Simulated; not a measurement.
# Stress against strain in KCl

```xyz
2
Lattice="3.6340 0.0000 0.0000 0.0000 3.6340 0.0000 0.0000 0.0000 3.6340" Properties=species:S:1:pos:R:3 pbc="T T T"
K     0.0000    0.0000    0.0000
Cl    1.8170    1.8170    1.8170
```

Atoms are numbered in the order listed.

The cell is COD entry 1000050, as deposited and not checked against the literature; nothing was relaxed.

Theory: DFT, PBEsol, all-electron LAPW, scalar-relativistic.

Settings: a Γ-centred 7×7×7 k mesh, Fermi–Dirac smearing of 0.01 eV, basis error target 1 meV/atom, no spin polarisation.

The strain is applied along the Cartesian axes of the cell as listed (the other components stay zero). Fractional coordinates are held (clamped ions).

σ is the change of stress from the unstrained cell, whose pressure is 2.28 GPa (positive in compression); in σ tension is positive, so slopes are stress–strain coefficients at that pressure.

Only quantities that a quadratic follows smoothly over the whole series are listed; rougher ones are left out.

```csv
εxx = εyy,σzz (GPa),σxx (GPa)
-0.0200,-0.73,-1.80
-0.0100,-0.34,-0.86
0.0000,0.00,0.00
0.0200,0.54,1.50
```

Q: Fit the series and read off the stiffness at zero strain.

A: Least-squares fits y = p0 + p1 x + p2 x² to the rows give σzz (GPa): p1 = 31.7, p2 = -240; σxx (GPa): p1 = 82.5, p2 = -380. So 2 C12 = 32 GPa and C11 + C12 = 82 GPa.

Q: One run, at εxx = εyy = 0.0100, is withheld. Predict its row.

A: The fits give 0.29, 0.79; the run gave 0.29, 0.79.

Run times: 5 timed runs behind this (inputs of 2 atoms) took 5 to 5.6 s of wall time each (median 5.5 s), on one thread of Arm Neoverse V1 or Intel Xeon Platinum 8375C (Ice Lake). Launch command: `dft run input.yaml --threads 1 --pin off --max-ram 3072MiB --backend cpu --events-out ev --progress --plain --runs-dir out`. The hosts were shared, so the times are rough. The program was a development build.
